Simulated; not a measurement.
Input and output for BaAu2: DFT, PBE, all-electron LAPW, scalar-relativistic.

The cell is Materials Project entry mp-30363, used as a structure alone.

Command: `dft run input.yaml --threads 1 --pin off --max-ram 3072MiB --backend cpu --events-out ev --progress --plain --runs-dir out` It took 37 s on 1 thread of Arm Neoverse V2, on a shared host, peak memory 0.51 GiB.

```yaml
crystal:
  lattice:
    - [4.860429713, 0.0, 0.0]
    - [-2.4302148565, 4.2092556047, 0.0]
    - [0.0, 0.0, 4.21405524]
  atoms:
    - { symbol: Ba, position: [0.0, 0.0, 0.0] }
    - { symbol: Au, position: [0.6666666667, 0.3333333333, 0.5] }
    - { symbol: Au, position: [0.3333333333, 0.6666666667, 0.5] }
kpoints:
  mp_grid: { grid: [7, 7, 7] }
scf:
  occupations: { method: fermi_dirac, width: 0.05 }
hamiltonian:
  xc: pbe
  pseudopotentials: { kind: all_electron, lapw: { basis_error: 0.001 } }
output:
  forces: true
  stress: true
  eigenvalues: true
  populations: true
```

Output:

```
Ba: projections on atomic orbitals take those of the free atom 1s2 2s2 2p6 3s2 3p6 3d10 4s2 4p6 4d10 5s2 5p6 6s2, of charge +0.00 (hamiltonian.pseudopotentials.projection_atoms)
Au: projections on atomic orbitals take those of the free atom 1s2 2s2 2p6 3s2 3p6 3d10 4s2 4p6 4d10 4f14 5s2 5p6 5d10 6s1, of charge +0.00 (hamiltonian.pseudopotentials.projection_atoms)
LAPW: plane waves up to 8.329 Å⁻¹, error target 1.0e-3 eV per atom; small_component_spin mean_spin; Ba in spheres of 1.403 Å, 28 of its electrons in bands, Dirac shells []; Au in spheres of 1.403 Å, 43 of its electrons in bands, Dirac shells [] (how accurate: hamiltonian.pseudopotentials.lapw.basis_error, Limitations)
Engine: dft
Pseudopotentials: kind: all_electron
Pseudopotential: Ba, LAPW, valence charge 28, lapw/all_electron/scalar/gaussian/Ba, Koelling and Harmon's equation, gaussian nucleus
Pseudopotential: Au, LAPW, valence charge 43, lapw/all_electron/scalar/gaussian/Au, Koelling and Harmon's equation, gaussian nucleus
Functional definition: PBE
  parameter kappa = 0.804
  parameter beta = 0.06672455060314922
  exchange = pbe_x(kappa = kappa, mu = beta*pi^2/3)
  correlation = pbe_c(beta = beta)
Crystal: 3 atoms, lattice volume = 86.214 Å³
Basis set: ecut = 264.3107043361788 eV, 851 PW (Γ), exchange–correlation at level 2
Bands: 69, of which v1, the nominal top of the filled ones, is band 57 counted from 1 (56 counted from 0)
Symmetry: 24 space group operations
Space group: P6/mmm (ITA 191), of the structure as read, at distance tolerance 4.4e-5 Å
k-points: 32 of 343
Non-local potential: Ba, projectors of the file, none
Non-local potential: Au, projectors of the file, none
Initial density: superposition of atomic densities (chi_scale 0.1, normalization cell, long waves kept (reshape's long-wave potential 0.00 eV rms))
Initial wavefunctions: plane waves of lowest kinetic energy (no species holds an atomic orbital)
Functional: x = pbe(κ = 0.804, μ = 0.2195149727645171), c = pbe(β = 0.06672455060314922)
iter 1 solved again at ethr=5.97e-4 eV; its pass at ethr=1.00e-1 eV (dr2=6.80e-1 eV) is discarded
SCF iter   1: F=—  HF=-1255825.121687 eV  |F-HF|=—  |Δ(HF+E_count)|=         —  Δρ=2.21e-2  dr2=6.82e-1  ethr=5.97e-4  ⟨swp⟩=2.0  Hψ=13601  notcnv=0
preconditioner: auto → LDOS  [metal: Δε(μ)=0.064 eV  Ē_g=10.099 eV  σ=0.050 eV  W_gap=0.30  n_scr=26 (ndim 8)  ℏωp=21.9 eV  f_vac=0.171  D(μ)=1.78/eV (n_scr^D=8)  β→1.0]
SCF iter   2: F=—  HF=-1255825.363844 eV  |F-HF|=—  |Δ(HF+E_count)|=   2.42e-1  Δρ=1.01e-2  dr2=1.84e-1  ethr=5.97e-4  ⟨swp⟩=3.0  Hψ=7283  notcnv=0
preconditioner: auto → none  [metal: Δε(μ)=0.139 eV  Ē_g=11.431 eV  σ=0.050 eV  W_gap=0.50  n_scr=26 (ndim 8)  ℏωp=21.9 eV  f_vac=0.190  D(μ)=0.54/eV (n_scr^D=0)  β→0.5]
iter 3 solved again at ethr=9.53e-6 eV; its pass at ethr=1.61e-4 eV (dr2=1.09e-2 eV) is discarded
SCF iter   3: F=—  HF=-1255824.342745 eV  |F-HF|=—  |Δ(HF+E_count)|=    1.02e0  Δρ=2.84e-3  dr2=1.09e-2  ethr=9.53e-6  ⟨swp⟩=2.0  Hψ=11637  notcnv=0
SCF iter   4: F=—  HF=-1255824.339154 eV  |F-HF|=—  |Δ(HF+E_count)|=   3.59e-3  Δρ=1.77e-3  dr2=1.93e-3  ethr=9.53e-6  ⟨swp⟩=3.0  Hψ=6559  notcnv=0
SCF iter   5: F=—  HF=-1255824.341047 eV  |F-HF|=—  |Δ(HF+E_count)|=   1.89e-3  Δρ=3.80e-4  dr2=1.10e-4  ethr=1.69e-6  ⟨swp⟩=3.0  Hψ=6720  notcnv=0
SCF iter   6: F=—  HF=-1255824.341138 eV  |F-HF|=—  |Δ(HF+E_count)|=   9.08e-5  Δρ=4.66e-5  dr2=2.07e-6  ethr=9.68e-8  ⟨swp⟩=3.0  Hψ=6759  notcnv=0
SCF iter   7: F=—  HF=-1255824.341141 eV  |F-HF|=—  |Δ(HF+E_count)|=   3.25e-6  Δρ=5.33e-6  dr2=3.28e-8  ethr=1.82e-9  ⟨swp⟩=3.0  Hψ=6929  notcnv=0
SCF iter   8: F=-1255824.341141 eV  HF=-1255824.341141 eV  |F-HF|=2.10e-9  |Δ(HF+E_count)|=   2.47e-8  Δρ=1.39e-6  dr2=1.15e-9  ethr=2.88e-11  ⟨swp⟩=3.0  Hψ=6908  notcnv=0
SCF 1 converged in 8 iterations: F = -1255824.341141 eV  dr2 = 1.15e-9
SCF converged after 8 iterations
Free energy (F): -1255824.341141 eV
Harris-Foulkes:  -1255824.341141 eV  (|F-HF|=2.10e-9)
Internal energy: -1255824.333479 eV  (E = F + TS)
E sigma→0 (E₀):  -1255824.337310 eV
Entropy (-TS):   -0.007663 eV (-2.554 meV/atom)
Fermi energy:    15.555418 eV
--- Per-component energies (eV) ---
  E_band       = -10584.589563
  E_kinetic    = 1414922.100205
  E_xc         = -25223.207002
  E_electrostatic = -2645523.226682  (all electrons and nuclei)
  E_smearing   = -0.007663  (= −TS)
  E_closure    = 0.000000  (closes the sum)
  E_atoms      = -1255813.726631  (free atoms, spherical and without spin; not in F)
  Σ components = -1255824.341141   (vs F -1255824.341141, Δ=0.00e0)
  Basis errors (estimates in eV, not in F): energy 3.5e-4 per atom: plane waves 3.1e-4 (1.7e-4 summed), levels above the bands 1.5e-65, relativity 4.9e-8, radial functions 3.7e-5, core shells 3.4e-8; eigenvalues (radial functions only) 1.2e-5; not estimated: angular momenta, meshes, grids; target (lapw.basis_error) 1.0e-3; muffin-tin radii Ba 1.403 Å, Au 1.403 Å
--- Forces (eV/Å), atoms counted from 1 ---
  atom   1  Ba     0.00000000    -0.00000000     0.00000000
  atom   2  Au    -0.00000000     0.00000000     0.00000000
  atom   3  Au     0.00000000    -0.00000000    -0.00000000
  max |Σ_I F_I| component: 9.25e-18 eV/Å
--- Stress (GPa, compression-positive) ---
        0.931311      -0.000000       0.000000
        0.000000       0.931311       0.000000
        0.000000       0.000000       0.240487
  P = ⅓ Tr σ = 0.7010 GPa (7.010 kbar)
--- Band table (eV; the first three rows and the last of 32) ---
  k-point 0: bands = ["-307.2532", "-307.2532", "-307.2398", "-307.2398", "-307.2398", "-307.2398", "-307.2134", "-307.2134", "-307.2134", "-307.2134", "-222.5107", "-159.6302", "-159.6292", "-159.6292", "-89.9179", "-89.9086", "-68.4116", "-68.4079", "-68.4079", "-68.4063", "-68.4063", "-62.9926", "-62.9924", "-62.9872", "-62.9872", "-62.9869", "-62.9869", "-62.9727", "-62.9727", "-62.9726", "-62.9726", "-62.9555", "-62.9552", "-62.9546", "-62.9545", "-41.4057", "-41.4057", "-41.3556", "-41.3347", "-41.2968", "-41.2968", "-12.5768", "2.2299", "2.2299", "2.3669", "8.7797", "10.6253", "11.0317", "11.0317", "11.0988", "11.0988", "11.4803", "11.4803", "11.8010", "12.0649", "12.0649", "16.5262", "16.5262", "17.2550", "18.2401", "18.9774", "20.2460", "20.2460", "21.9982", "21.9982", "23.0132", "23.0132", "23.0588", "23.1155"]
  k-point 1: bands = ["-307.2532", "-307.2532", "-307.2398", "-307.2398", "-307.2398", "-307.2398", "-307.2134", "-307.2134", "-307.2134", "-307.2134", "-222.5107", "-159.6302", "-159.6292", "-159.6292", "-89.9179", "-89.9086", "-68.4116", "-68.4079", "-68.4079", "-68.4063", "-68.4063", "-62.9926", "-62.9924", "-62.9872", "-62.9872", "-62.9869", "-62.9869", "-62.9727", "-62.9727", "-62.9726", "-62.9726", "-62.9555", "-62.9552", "-62.9546", "-62.9545", "-41.4057", "-41.4057", "-41.3557", "-41.3348", "-41.2968", "-41.2968", "-12.5707", "2.2404", "2.2404", "2.2515", "8.9819", "10.7545", "10.9522", "10.9522", "11.1208", "11.1208", "11.3993", "11.3993", "11.8925", "12.1081", "12.1081", "16.7940", "16.7940", "17.0263", "18.3294", "18.4814", "19.7989", "19.7989", "22.4299", "22.4299", "22.4680", "22.4680", "23.1229", "23.2057"]
  k-point 2: bands = ["-307.2532", "-307.2532", "-307.2398", "-307.2398", "-307.2398", "-307.2398", "-307.2134", "-307.2134", "-307.2134", "-307.2134", "-222.5107", "-159.6302", "-159.6292", "-159.6292", "-89.9179", "-89.9086", "-68.4116", "-68.4079", "-68.4079", "-68.4063", "-68.4063", "-62.9926", "-62.9924", "-62.9872", "-62.9872", "-62.9869", "-62.9869", "-62.9727", "-62.9727", "-62.9726", "-62.9726", "-62.9555", "-62.9552", "-62.9546", "-62.9545", "-41.4057", "-41.4057", "-41.3559", "-41.3350", "-41.2968", "-41.2968", "-12.5569", "2.0097", "2.2642", "2.2642", "9.4211", "10.8162", "10.8162", "11.1360", "11.1360", "11.1725", "11.2461", "11.2461", "12.1103", "12.1754", "12.1754", "15.5378", "17.5330", "17.5330", "18.6337", "19.2014", "19.2014", "19.2112", "21.2422", "21.2422", "21.8341", "22.9689", "22.9689", "23.1395"]
  k-point 31: bands = ["-307.2532", "-307.2532", "-307.2398", "-307.2398", "-307.2398", "-307.2398", "-307.2134", "-307.2134", "-307.2134", "-307.2134", "-222.5107", "-159.6302", "-159.6292", "-159.6292", "-89.9141", "-89.9124", "-68.4116", "-68.4079", "-68.4079", "-68.4063", "-68.4063", "-62.9925", "-62.9925", "-62.9872", "-62.9871", "-62.9870", "-62.9869", "-62.9728", "-62.9726", "-62.9726", "-62.9725", "-62.9551", "-62.9549", "-62.9549", "-62.9548", "-41.4155", "-41.3628", "-41.3476", "-41.3437", "-41.3399", "-41.2868", "-12.5364", "1.9363", "2.1334", "2.1742", "10.0749", "10.3247", "10.4718", "10.6088", "11.3707", "11.5890", "12.0115", "12.0661", "12.3597", "12.6518", "12.7463", "13.3794", "16.2679", "16.4156", "16.6906", "20.3440", "20.5915", "21.1812", "21.4549", "22.3230", "22.5211", "22.6871", "22.9415", "23.0193"]
--- Löwdin populations: 3 sites ---
  site symbol       q [e]
     0     Ba     54.7381
     1     Au     79.3892
     2     Au     79.3892
  spilling = 0.002259 (of n_electrons = 214.000000)
```

populations.tsv:

```
# site	symbol	l	j	q
# orbitals = lowdin
# n_electrons = 214.000000
# spilling = 0.002259
# projection_atom_Ba: 1s2 2s2 2p6 3s2 3p6 3d10 4s2 4p6 4d10 5s2 5p6 6s2
# projection_atom_Au: 1s2 2s2 2p6 3s2 3p6 3d10 4s2 4p6 4d10 4f14 5s2 5p6 5d10 6s1
0	Ba	0_1S	-	2.000000
0	Ba	0_2S	-	1.999996
0	Ba	0_3S	-	1.999942
0	Ba	0_4S	-	1.999323
0	Ba	0_5S	-	1.987282
0	Ba	0_6S	-	0.760858
0	Ba	1_2P	-	6.000000
0	Ba	1_3P	-	6.000000
0	Ba	1_4P	-	5.999976
0	Ba	1_5P	-	5.990710
0	Ba	2_3D	-	10.000000
0	Ba	2_4D	-	9.999989
1	Au	0_1S	-	2.000000
1	Au	0_2S	-	1.999995
1	Au	0_3S	-	1.999939
1	Au	0_4S	-	1.999414
1	Au	0_5S	-	1.992451
1	Au	0_6S	-	1.541192
1	Au	1_2P	-	6.000000
1	Au	1_3P	-	6.000000
1	Au	1_4P	-	5.999984
1	Au	1_5P	-	5.998394
1	Au	2_3D	-	10.000000
1	Au	2_4D	-	9.999998
1	Au	2_5D	-	9.857836
1	Au	3_4F	-	13.999998
2	Au	0_1S	-	2.000000
2	Au	0_2S	-	1.999995
2	Au	0_3S	-	1.999939
2	Au	0_4S	-	1.999414
2	Au	0_5S	-	1.992451
2	Au	0_6S	-	1.541192
2	Au	1_2P	-	6.000000
2	Au	1_3P	-	6.000000
2	Au	1_4P	-	5.999984
2	Au	1_5P	-	5.998394
2	Au	2_3D	-	10.000000
2	Au	2_4D	-	9.999998
2	Au	2_5D	-	9.857836
2	Au	3_4F	-	13.999998
```

Next run (one bond, the shortest of the undistorted cell, set to 3.087 Å), as changes to the input before:

```diff
-    - { symbol: Au, position: [0.6666666667, 0.3333333333, 0.5] }
-    - { symbol: Au, position: [0.3333333333, 0.6666666667, 0.5] }
+    - { symbol: Au, position: [0.6833333333, 0.3666666667, 0.5] }
+    - { symbol: Au, position: [0.3166666667, 0.6333333333, 0.5] }
 kpoints:
```

Command: `dft run input.yaml --threads 1 --pin off --max-ram 3072MiB --backend cpu --events-out ev --progress --plain --runs-dir out` It took 79 s on 1 thread of Arm Neoverse V2 (shared host), peak memory 0.79 GiB.

Results part of the output:

```
SCF 1 converged in 8 iterations: F = -1255824.224656 eV  dr2 = 1.59e-8
SCF converged after 8 iterations
Free energy (F): -1255824.224656 eV
Harris-Foulkes:  -1255824.224656 eV  (|F-HF|=2.33e-8)
Internal energy: -1255824.217628 eV  (E = F + TS)
E sigma→0 (E₀):  -1255824.221142 eV
Entropy (-TS):   -0.007028 eV (-2.343 meV/atom)
Fermi energy:    15.567177 eV
--- Per-component energies (eV) ---
  E_band       = -10587.327054
  E_kinetic    = 1414924.138901
  E_xc         = -25223.443305
[... lines left out ...]
  P = ⅓ Tr σ = 1.8751 GPa (18.751 kbar)
--- Band table (eV; the first three rows and the last of 64) ---
  k-point 0: bands = ["-307.2831", "-307.2831", "-307.2739", "-307.2739", "-307.2661", "-307.2661", "-307.2464", "-307.2464", "-307.2461", "-307.2461", "-222.4990", "-159.6197", "-159.6183", "-159.6158", "-89.9553", "-89.9420", "-68.4004", "-68.3968", "-68.3967", "-68.3961", "-68.3928", "-63.0229", "-63.0226", "-63.0198", "-63.0197", "-63.0154", "-63.0147", "-63.0041", "-63.0041", "-63.0038", "-63.0038", "-62.9896", "-62.9892", "-62.9885", "-62.9883", "-41.5209", "-41.3985", "-41.3877", "-41.3609", "-41.3463", "-41.3037", "-12.5694", "2.2237", "2.2442", "2.3693", "8.6759", "10.5364", "10.6804", "11.0533", "11.1452", "11.2688", "11.3450", "11.4510", "11.7084", "11.8385", "12.4087", "16.3403", "16.6191", "17.3924", "18.2611", "18.9785", "20.1120", "20.3885", "21.7063", "22.1946", "23.0146", "23.0172", "23.0554", "23.1301"]
  k-point 1: bands = ["-307.2831", "-307.2831", "-307.2739", "-307.2739", "-307.2661", "-307.2661", "-307.2464", "-307.2464", "-307.2461", "-307.2461", "-222.4990", "-159.6197", "-159.6183", "-159.6158", "-89.9553", "-89.9420", "-68.4004", "-68.3968", "-68.3967", "-68.3961", "-68.3928", "-63.0229", "-63.0226", "-63.0198", "-63.0197", "-63.0154", "-63.0147", "-63.0041", "-63.0041", "-63.0038", "-63.0038", "-62.9896", "-62.9892", "-62.9885", "-62.9883", "-41.5209", "-41.3985", "-41.3878", "-41.3610", "-41.3463", "-41.3037", "-12.5633", "2.2327", "2.2531", "2.2559", "8.8612", "10.6120", "10.6675", "11.0708", "11.1562", "11.2163", "11.2781", "11.3569", "11.7707", "11.9365", "12.4292", "16.6097", "16.8066", "17.1972", "18.3347", "18.5223", "19.7735", "19.7950", "22.3209", "22.3555", "22.5157", "22.5443", "23.1360", "23.2137"]
  k-point 2: bands = ["-307.2831", "-307.2831", "-307.2739", "-307.2739", "-307.2661", "-307.2661", "-307.2464", "-307.2464", "-307.2461", "-307.2461", "-222.4990", "-159.6197", "-159.6183", "-159.6158", "-89.9553", "-89.9420", "-68.4004", "-68.3968", "-68.3967", "-68.3961", "-68.3928", "-63.0229", "-63.0226", "-63.0198", "-63.0197", "-63.0154", "-63.0147", "-63.0041", "-63.0041", "-63.0038", "-63.0038", "-62.9896", "-62.9892", "-62.9885", "-62.9883", "-41.5209", "-41.3985", "-41.3881", "-41.3612", "-41.3463", "-41.3037", "-12.5494", "2.0099", "2.2532", "2.2823", "9.2479", "10.4748", "11.0436", "11.0756", "11.1369", "11.1730", "11.2019", "11.2097", "11.8767", "12.1361", "12.4658", "15.5332", "17.3536", "17.6869", "18.5496", "19.1265", "19.2475", "19.3244", "21.0927", "21.3938", "21.8356", "22.9730", "22.9836", "23.1494"]
  k-point 63: bands = ["-307.2831", "-307.2831", "-307.2739", "-307.2739", "-307.2661", "-307.2661", "-307.2464", "-307.2464", "-307.2461", "-307.2461", "-222.4990", "-159.6197", "-159.6183", "-159.6158", "-89.9503", "-89.9469", "-68.4004", "-68.3968", "-68.3967", "-68.3961", "-68.3928", "-63.0228", "-63.0227", "-63.0198", "-63.0197", "-63.0151", "-63.0150", "-63.0041", "-63.0041", "-63.0038", "-63.0038", "-62.9893", "-62.9890", "-62.9887", "-62.9885", "-41.4647", "-41.4430", "-41.3785", "-41.3711", "-41.3348", "-41.3274", "-12.5307", "1.9138", "2.1542", "2.2113", "9.6163", "10.1140", "10.6806", "10.7746", "10.9358", "11.8243", "11.9073", "12.0142", "12.0814", "12.6232", "12.8942", "14.0114", "15.8583", "16.6880", "16.8789", "19.9856", "20.2207", "20.9075", "21.7890", "22.4748", "22.4861", "22.7392", "23.0016", "23.0428"]
--- Löwdin populations: 3 sites ---
  site symbol       q [e]
     0     Ba     54.7480
     1     Au     79.3811
     2     Au     79.3811
  spilling = 0.002289 (of n_electrons = 214.000000)
```

Next run (one bond, the shortest of the undistorted cell, set to 2.301 Å), as changes to the input before:

```diff
-    - { symbol: Au, position: [0.6833333333, 0.3666666667, 0.5] }
-    - { symbol: Au, position: [0.3166666667, 0.6333333333, 0.5] }
+    - { symbol: Au, position: [0.6366666667, 0.2733333333, 0.5] }
+    - { symbol: Au, position: [0.3633333333, 0.7266666667, 0.5] }
 kpoints:
```

Results part of the output:

```
SCF 1 converged in 9 iterations: F = -1255823.216030 eV  dr2 = 3.10e-9
SCF converged after 9 iterations
Free energy (F): -1255823.216030 eV
Harris-Foulkes:  -1255823.216030 eV  (|F-HF|=3.03e-9)
Internal energy: -1255823.208038 eV  (E = F + TS)
E sigma→0 (E₀):  -1255823.212034 eV
Entropy (-TS):   -0.007992 eV (-2.664 meV/atom)
Fermi energy:    15.568083 eV
--- Per-component energies (eV) ---
[... lines left out ...]
  k-point 1: bands = ["-527.4679", "-527.4679", "-527.4419", "-527.4419", "-527.4405", "-527.4405", "-307.3694", "-307.3694", "-307.3584", "-307.3584", "-307.3574", "-307.3574", "-307.3441", "-307.3441", "-307.3406", "-307.3406", "-222.4822", "-159.6036", "-159.6008", "-159.5994", "-90.0977", "-90.0461", "-68.3834", "-68.3813", "-68.3800", "-68.3798", "-68.3759", "-63.1148", "-63.1142", "-63.1116", "-63.1094", "-63.1054", "-63.1046", "-63.0978", "-63.0968", "-63.0963", "-63.0957", "-63.0909", "-63.0902", "-63.0882", "-63.0871", "-41.9661", "-41.5136", "-41.4879", "-41.4481", "-41.4413", "-41.3058", "-12.5516", "2.2183", "2.2554", "2.2826", "8.4362", "9.9152", "10.2356", "10.3849", "10.7478", "11.3705", "11.3716", "11.6446", "11.6490", "12.0971", "12.8010", "16.3287", "17.1668", "17.2259", "18.3807", "18.5880", "19.5542", "19.8591", "22.2211", "22.2575", "22.6110", "22.6172", "23.1562", "23.2295", "23.5717"]
  k-point 2: bands = ["-527.4679", "-527.4679", "-527.4419", "-527.4419", "-527.4405", "-527.4405", "-307.3694", "-307.3694", "-307.3584", "-307.3584", "-307.3574", "-307.3574", "-307.3441", "-307.3441", "-307.3406", "-307.3406", "-222.4822", "-159.6036", "-159.6008", "-159.5994", "-90.0977", "-90.0461", "-68.3834", "-68.3813", "-68.3800", "-68.3798", "-68.3759", "-63.1148", "-63.1142", "-63.1116", "-63.1094", "-63.1054", "-63.1046", "-63.0978", "-63.0968", "-63.0963", "-63.0957", "-63.0909", "-63.0902", "-63.0882", "-63.0871", "-41.9661", "-41.5138", "-41.4879", "-41.4481", "-41.4415", "-41.3058", "-12.5375", "2.0089", "2.2354", "2.3103", "8.6633", "9.7952", "10.2553", "10.6567", "11.0043", "11.2414", "11.5065", "11.5692", "11.6784", "12.2273", "12.8155", "15.5052", "17.1957", "17.9011", "18.6220", "18.6267", "19.3097", "19.6217", "20.9595", "21.5702", "21.8909", "22.9627", "23.0174", "23.1637", "23.4084"]
  k-point 63: bands = ["-527.4679", "-527.4679", "-527.4419", "-527.4419", "-527.4405", "-527.4405", "-307.3694", "-307.3694", "-307.3584", "-307.3584", "-307.3574", "-307.3574", "-307.3441", "-307.3441", "-307.3406", "-307.3406", "-222.4822", "-159.6036", "-159.6008", "-159.5994", "-90.0971", "-90.0466", "-68.3834", "-68.3813", "-68.3800", "-68.3798", "-68.3759", "-63.1148", "-63.1142", "-63.1116", "-63.1094", "-63.1054", "-63.1046", "-63.0978", "-63.0968", "-63.0963", "-63.0956", "-63.0909", "-63.0902", "-63.0882", "-63.0872", "-41.9602", "-41.5124", "-41.4993", "-41.4432", "-41.4375", "-41.3112", "-12.5190", "1.9226", "2.1137", "2.2626", "8.7715", "9.8309", "9.9454", "11.0215", "11.1333", "11.5376", "11.5908", "11.7637", "12.3672", "12.5901", "12.6786", "14.8332", "15.7366", "16.5518", "16.8902", "19.9768", "20.2074", "20.8853", "21.8086", "22.4475", "22.6406", "22.7812", "22.9593", "23.1082", "23.1892"]
--- Löwdin populations: 3 sites ---
  site symbol       q [e]
     0     Ba     54.7797
     1     Au     79.3554
     2     Au     79.3554
  spilling = 0.002381 (of n_electrons = 214.000000)
```

Spin–orbit coupling is left out, which matters for the heavy atoms.
